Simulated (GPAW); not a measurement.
# CdTe (F-43m) in GPAW: settings compared, part 2 of 2

GPAW 26.7.0. Earlier steps stand in the parts before.

### 3 Equation of state, r2SCAN+D3(BJ)

run.py

```python
from ase.calculators.mixing import SumCalculator
from ase.eos import EquationOfState
from ase.io import Trajectory
from ase.spacegroup import crystal
from ase.units import GPa
from dftd3.ase import DFTD3
from gpaw import GPAW, PW

# Te 4c
# Cd 4a
atoms = crystal(['Te', 'Cd'],
                basis=[[0.25, 0.25, 0.25],
                       [0.0, 0.0, 0.0]],
                spacegroup=216, setting=1,  # F-43m
                cellpar=[6.41, 6.41, 6.41, 90.0, 90.0, 90.0],
                primitive_cell=True)

traj = Trajectory('eos.traj', 'w')
volumes, energies = [], []
for x in [0.94, 0.96, 0.98, 1.0, 1.02, 1.04, 1.06]:
    a = atoms.copy()
    a.set_cell(atoms.cell * x**(1 / 3), scale_atoms=True)
    calc = GPAW(mode=PW(600),
                xc='MGGA_X_R2SCAN+MGGA_C_R2SCAN',
                kpts={'size': (6, 6, 6), 'gamma': True},
                occupations={'name': 'fermi-dirac', 'width': 0.05},
                nbands=18,
                convergence={'density': 1e-05, 'energy': 1e-05},
                maxiter=150,
                txt=f'eos-{x:.2f}.txt')
    a.calc = SumCalculator([calc, DFTD3(method='r2scan', damping='d3bj')])
    energies.append(a.get_potential_energy())
    volumes.append(a.get_volume())
    p = -a.get_stress()[:3].mean() / GPa
    calc.write(f'eos-{x:.2f}.gpw')
    traj.write(a)
    print(f'{x:.2f} {volumes[-1]:10.4f} A^3 {energies[-1]:14.6f} eV {p:9.3f} GPa', flush=True)

v0, e0, B = EquationOfState(volumes, energies, eos='birchmurnaghan').fit()
print(f'V0 = {v0:.4f} A^3, E0 = {e0:.6f} eV, B0 = {B / GPa:.2f} GPa')
```

Potentials or basis: GPAW PAW data sets (gpaw-data 1.2.1), pw.

Launch:

```bash
$ OMP_NUM_THREADS=1 python run.py
```

Standard output:

```text
__  _  _
 | _ |_)|_||  |
 |__||  | ||/\| - 26.7.0

Input parameters:
  mode=PW(ecut=600.0),
  convergence={'density': 1e-05, 'energy': 1e-05},
  kpts=MonkhorstPack(size=(6, 6, 6), gamma=True),
  maxiter=150,
  nbands=18,
  occupations=Occupations(name='fermi-dirac', width=0.05),
  xc=XC(name='MGGA_X_R2SCAN+MGGA_C_R2SCAN')

Diagonalizing LCAO Hamiltonian
Converting LCAO to pw mode

            Te

       Cd

Atoms  # Å, Bohr magnetons
|   | symbol |        x |        y |        z |    initial magnetic moments |
|---|--------|----------|----------|----------|-----------------------------|
| 0 |     Te | 1.569787 | 1.569787 | 1.569787 | ( 0.0000,  0.0000,  0.0000) |
| 1 |     Cd | 0.000000 | 0.000000 | 0.000000 | ( 0.0000,  0.0000,  0.0000) |

Unit cell  # Å
| periodic |        x |        y |        z |  lengths |    angles |
|----------|----------|----------|----------|----------|-----------|
|      yes | 0.000000 | 3.139573 | 3.139573 | 4.440027 | 60.000000 |
|      yes | 3.139573 | 0.000000 | 3.139573 | 4.440027 | 60.000000 |
|      yes | 3.139573 | 3.139573 | 0.000000 | 4.440027 | 60.000000 |

Number of symmetries: 24
Symmetry operations  # r_c * U_cc + t_c -> r_c
|    | kind |            matrix            |
|----|------|------------------------------|
|  0 |  E   |  1, 0, 0,  0, 1, 0,  0, 0, 1 |
|  1 |  σ   |  1, 0, 0,  0, 0, 1,  0, 1, 0 |
|  2 |  σ   |  1, 0,-1,  0, 1,-1,  0, 0,-1 |
|  3 |  C3  |  1, 0,-1,  0, 0,-1,  0, 1,-1 |
|  4 |  C3  |  1,-1, 0,  0,-1, 1,  0,-1, 0 |
|  5 |  σ   |  1,-1, 0,  0,-1, 0,  0,-1, 1 |
|  6 |  σ   |  0, 1, 0,  1, 0, 0,  0, 0, 1 |
|  7 |  C3  |  0, 1, 0,  0, 0, 1,  1, 0, 0 |
|  8 |  C2  |  0, 1,-1,  1, 0,-1,  0, 0,-1 |
|  9 |  S4  |  0, 1,-1,  0, 0,-1,  1, 0,-1 |
| 10 |  C3  |  0, 0, 1,  1, 0, 0,  0, 1, 0 |
| 11 |  σ   |  0, 0, 1,  0, 1, 0,  1, 0, 0 |
| 12 |  S4  |  0, 0,-1,  1, 0,-1,  0, 1,-1 |
| 13 |  C3  |  0, 0,-1,  0, 1,-1,  1, 0,-1 |
| 14 |  S4  |  0,-1, 1,  1,-1, 0,  0,-1, 0 |
| 15 |  C2  |  0,-1, 1,  0,-1, 0,  1,-1, 0 |
| 16 |  C3  |  0,-1, 0,  1,-1, 0,  0,-1, 1 |
| 17 |  S4  |  0,-1, 0,  0,-1, 1,  1,-1, 0 |
| 18 |  S4  | -1, 1, 0, -1, 0, 1, -1, 0, 0 |
| 19 |  C3  | -1, 1, 0, -1, 0, 0, -1, 0, 1 |
| 20 |  C3  | -1, 0, 1, -1, 1, 0, -1, 0, 0 |
| 21 |  S4  | -1, 0, 1, -1, 0, 0, -1, 1, 0 |
| 22 |  σ   | -1, 0, 0, -1, 1, 0, -1, 0, 1 |
| 23 |  C2  | -1, 0, 0, -1, 0, 1, -1, 1, 0 |

BZ-sampling:
  Number of BZ points: 216
  Number of IBZ points: 16

  Monkhorst-Pack size: [6, 6, 6]
  Monkhorst-Pack shift: [0.08333333333333333, 0.08333333333333333, 0.08333333333333333]

[... 71 lines left out ...]
      type: gauss
      rc: 0.38  # [Å]
      lmax: 2
    cutoffs:
      filter: 2.12  # [Å]
      core: 2.62  # [Å]
    projectors
    | kind |    occ | energy [eV] | rcut [Å] |
    |------|--------|-------------|----------|
    |   5s |  2.000 |      -5.655 |    1.191 |
    |   5p |  0.000 |      -1.186 |    1.228 |
    |   4d | 10.000 |     -11.739 |    1.164 |
    |    s |        |      21.556 |    1.191 |
    |    p |        |      26.026 |    1.228 |
    |    d |        |      15.473 |    1.164 |

    Using partial waves for Cd as LCAO basis

Reference energy: -336963.801770  # eV

eigensolver:
  PPCG
  Converge bands: occupied
  niter=2

density mixing:
  MSR1-Mixer
  Pratt-step length: 0.05
  Maximum mixing coefficient: 0.75
  Old densities: 10
  SVD Regularization: 0.005
  Good broyden scale: 1.0
  Trust region scale: 1.0
  Backstep threshold: 4.0
  History deletion threshold: 6.0
  Fourier metric: weight=20.0, sigma=0.015

occupation numbers:
  Fermi-Dirac:
    width: 0.0500  # eV

poisson solver:
  ecut: 4800.0  # eV

xc functional:
  name: MGGA_X_R2SCAN+MGGA_C_R2SCAN with 2 nearest neighbor stencil

convergence criteria:
- Maximum integral of absolute [dens]ity change: 1e-05 electrons / valence electron
- Maximum [total energy] change in last 3 cyles: 1e-05 eV / valence electron
- Maximum integral of absolute [eigenst]ate change: 4e-08 eV^2 / valence electron
maximum number of iterations: 150

SCF iterations
|iter     | |      energy | eigst |  dens |
|---------|-|-------------|-------|-------|
|iter:   1| |  -36.042688 | -0.25 |       |
|iter:   2| |  -34.272580 | -1.23 | -1.31 |
|iter:   3| |  -34.240506 | -1.85 | -1.28 |
|iter:   4| |  -34.238812 | -2.57 | -1.53 |
|iter:   5| |  -34.224558 | -3.00 | -1.63 |
|iter:   6| |  -34.225488 | -4.30 | -2.31 |
|iter:   7| |  -34.225649 | -4.88 | -2.62 |
|iter:   8| |  -34.225669 | -6.21 | -3.13 |
|iter:   9| |  -34.225667c| -6.38 | -3.37 |
|iter:  10| |  -34.225668c| -8.22c| -4.62 |
|iter:  11| |  -34.225668c| -7.72c| -4.99 |
|iter:  12| |  -34.225668c| -8.49c| -5.12c|

Converged in 12 steps
Energy contributions relative to reference atoms: (reference = -336963.801770)

Energy contributions:
  Kinetic:          31.105077
  Coulomb:         -27.084903
  Zero:             -0.012734
  External:          0.000000
  Xc:              -38.233107
  Entropy:          -0.000000
  Spinorbit:         0.000000
  ----------------------------
  Free energy:     -34.225668
  Extrapolated:    -34.225668

dipole moment: (-25.357988, -25.357988, -25.357988)  # |e|*Ang

Fermi level: 5.376
Eigenvalues  # (at kpt = [0.000, 0.000, 0.000])
| band index |      eig [eV] | occ [0-2] |
|------------|---------------|-----------|
|          0 |        -7.583 |     2.000 |
|          1 |        -4.354 |     2.000 |
|          2 |        -4.354 |     2.000 |
|          3 |        -4.354 |     2.000 |
|          4 |        -3.977 |     2.000 |
|          5 |        -3.977 |     2.000 |
[... 10 lines left out ...]
|         16 |        15.236 |     0.000 |
|         17 |        15.236 |     0.000 |

Gap: 1.575 eV
Transition (v -> c):
  (s=0, k=0, n=8, [0.00, 0.00, 0.00]) -> (s=0, k=0, n=9, [0.00, 0.00, 0.00])
No difference between direct/indirect transitions

Stress tensor  # eV/Ang^3
|         x |         y |         z |
|-----------|-----------|-----------|
| -0.041932 | -0.000000 | -0.000000 |
| -0.000000 | -0.041932 |  0.000000 |
| -0.000000 |  0.000000 | -0.041932 |

# Writing to eos-0.94.gpw (mode='')
```

stdout:

```text
0.94    61.8931 A^3     -34.592075 eV     5.770 GPa
0.96    63.2099 A^3     -34.633928 eV     4.399 GPa
0.98    64.5268 A^3     -34.665068 eV     3.168 GPa
1.00    65.8437 A^3     -34.686648 eV     2.064 GPa
1.02    67.1606 A^3     -34.699600 eV     1.074 GPa
1.04    68.4774 A^3     -34.704857 eV     0.185 GPa
1.06    69.7943 A^3     -34.703210 eV    -0.612 GPa
V0 = 68.8015 A^3, E0 = -34.705068 eV, B0 = 42.75 GPa
```

What came out:

```yaml
Equilibrium_volume: "34.40 Å³/atom (rough: see the caveat)"
Bulk_modulus: 43 GPa (rough)
```

Energy against volume, from the lowest point:
| volume (Å³/atom) | energy (meV/atom) |
| --- | --- |
| 30.947 | 56.39 |
| 31.605 | 35.46 |
| 32.263 | 19.89 |
| 32.922 | 9.10 |
| 33.580 | 2.63 |
| 34.239 | 0.00 |
| 34.897 | 0.82 |

Caveat: the PAW data sets were made with another functional, which shifts forces and pressure a little.

### 4 Equation of state, RPBE

run.py

```python
import spglib
from ase import Atoms
from ase.eos import EquationOfState
from ase.io import Trajectory, read
from ase.units import GPa
from gpaw import GPAW, PW

atoms = read('CdTe.cif')
cell, positions, numbers = spglib.find_primitive(
    (atoms.cell[:], atoms.get_scaled_positions(), atoms.numbers), symprec=1e-4)
atoms = Atoms(numbers, cell=cell, scaled_positions=positions, pbc=True)

traj = Trajectory('eos.traj', 'w')
volumes, energies = [], []
for x in [0.94, 0.96, 0.98, 1.0, 1.02, 1.04, 1.06]:
    a = atoms.copy()
    a.set_cell(atoms.cell * x**(1 / 3), scale_atoms=True)
    calc = GPAW(mode=PW(600),
                xc='RPBE',
                kpts={'size': (6, 6, 6), 'gamma': True},
                occupations={'name': 'fermi-dirac', 'width': 0.05},
                nbands=18,
                convergence={'density': 1e-05, 'energy': 1e-05},
                maxiter=150,
                txt=f'eos-{x:.2f}.txt')
    a.calc = calc
    energies.append(a.get_potential_energy(force_consistent=True))
    volumes.append(a.get_volume())
    p = -a.get_stress()[:3].mean() / GPa
    calc.write(f'eos-{x:.2f}.gpw')
    traj.write(a)
    print(f'{x:.2f} {volumes[-1]:10.4f} A^3 {energies[-1]:14.6f} eV {p:9.3f} GPa', flush=True)

v0, e0, B = EquationOfState(volumes, energies, eos='birchmurnaghan').fit()
print(f'V0 = {v0:.4f} A^3, E0 = {e0:.6f} eV, B0 = {B / GPa:.2f} GPa')
```

CdTe.cif

```cif
data_CdTe
_cell_length_a 6.41000000
_cell_length_b 6.41000000
_cell_length_c 6.41000000
_cell_angle_alpha 90.00000000
_cell_angle_beta 90.00000000
_cell_angle_gamma 90.00000000
_space_group_name_H-M_alt 'F-43m'
_space_group_name_Hall 'F -4 2 3'
_space_group_IT_number 216
loop_
_space_group_symop_operation_xyz
'x,y,z'
'y,-x,-z'
'-x,-y,z'
'-y,x,-z'
'x,-y,-z'
'y,x,z'
'-x,y,-z'
'-y,-x,z'
'z,x,y'
'-z,y,-x'
'z,-x,-y'
'-z,-y,x'
'-z,x,-y'
'z,y,x'
'-z,-x,y'
'z,-y,-x'
'y,z,x'
'-x,-z,y'
'-y,z,-x'
'x,-z,-y'
'-y,-z,x'
'x,z,y'
'y,-z,-x'
'-x,z,-y'
'x,y+1/2,z+1/2'
'y,-x+1/2,-z+1/2'
'-x,-y+1/2,z+1/2'
'-y,x+1/2,-z+1/2'
'x,-y+1/2,-z+1/2'
'y,x+1/2,z+1/2'
'-x,y+1/2,-z+1/2'
'-y,-x+1/2,z+1/2'
'z,x+1/2,y+1/2'
'-z,y+1/2,-x+1/2'
'z,-x+1/2,-y+1/2'
'-z,-y+1/2,x+1/2'
'-z,x+1/2,-y+1/2'
'z,y+1/2,x+1/2'
'-z,-x+1/2,y+1/2'
'z,-y+1/2,-x+1/2'
'y,z+1/2,x+1/2'
'-x,-z+1/2,y+1/2'
'-y,z+1/2,-x+1/2'
'x,-z+1/2,-y+1/2'
'-y,-z+1/2,x+1/2'
'x,z+1/2,y+1/2'
'y,-z+1/2,-x+1/2'
'-x,z+1/2,-y+1/2'
'x+1/2,y,z+1/2'
'y+1/2,-x,-z+1/2'
'-x+1/2,-y,z+1/2'
'-y+1/2,x,-z+1/2'
'x+1/2,-y,-z+1/2'
'y+1/2,x,z+1/2'
'-x+1/2,y,-z+1/2'
'-y+1/2,-x,z+1/2'
'z+1/2,x,y+1/2'
'-z+1/2,y,-x+1/2'
'z+1/2,-x,-y+1/2'
'-z+1/2,-y,x+1/2'
'-z+1/2,x,-y+1/2'
'z+1/2,y,x+1/2'
'-z+1/2,-x,y+1/2'
'z+1/2,-y,-x+1/2'
'y+1/2,z,x+1/2'
'-x+1/2,-z,y+1/2'
'-y+1/2,z,-x+1/2'
'x+1/2,-z,-y+1/2'
'-y+1/2,-z,x+1/2'
'x+1/2,z,y+1/2'
'y+1/2,-z,-x+1/2'
'-x+1/2,z,-y+1/2'
'x+1/2,y+1/2,z'
'y+1/2,-x+1/2,-z'
'-x+1/2,-y+1/2,z'
'-y+1/2,x+1/2,-z'
'x+1/2,-y+1/2,-z'
'y+1/2,x+1/2,z'
'-x+1/2,y+1/2,-z'
'-y+1/2,-x+1/2,z'
'z+1/2,x+1/2,y'
'-z+1/2,y+1/2,-x'
'z+1/2,-x+1/2,-y'
'-z+1/2,-y+1/2,x'
'-z+1/2,x+1/2,-y'
'z+1/2,y+1/2,x'
'-z+1/2,-x+1/2,y'
'z+1/2,-y+1/2,-x'
'y+1/2,z+1/2,x'
'-x+1/2,-z+1/2,y'
'-y+1/2,z+1/2,-x'
'x+1/2,-z+1/2,-y'
'-y+1/2,-z+1/2,x'
'x+1/2,z+1/2,y'
'y+1/2,-z+1/2,-x'
'-x+1/2,z+1/2,-y'
loop_
_atom_site_label
_atom_site_type_symbol
_atom_site_symmetry_multiplicity
_atom_site_Wyckoff_symbol
_atom_site_fract_x
_atom_site_fract_y
_atom_site_fract_z
_atom_site_occupancy
Te1 Te 4 c 0.2500000000 0.2500000000 0.2500000000 1
Cd1 Cd 4 a 0.0000000000 0.0000000000 0.0000000000 1
```

Potentials or basis: the program's PAW data sets (release 1.2.1) made for this functional, pw.

Launch:

```bash
$ OMP_NUM_THREADS=1 python run.py
```

It converged, with:

| Quantity | Value |
| --- | --- |
| Equilibrium volume | 37.60 Å³/atom (rough: see the caveat) |
| Bulk modulus | 31 GPa (rough) |

Energy against volume, from the lowest point:
```tsv
volume (Å³/atom)	energy (meV/atom)
30.947	142.60
31.605	106.45
32.263	75.95
32.922	50.54
33.580	29.70
34.239	12.99
34.897	0.00
```

Caveat: the minimum lies near or beyond the end of the volumes run.

### 5 How close it comes

Step 2. A measured bulk modulus of CdTe is 42 GPa (powder; quoted in “Multiscale insight into the Cd1-xZnxTe vibrational-mechanical properties -- High-pressure experiments and ab initio calculations”, 2023, arxiv:2306.14539); the calculated 45 GPa misses it by +7.1 %. The fit is for a static lattice scaled at fixed shape and fixed fractional positions.
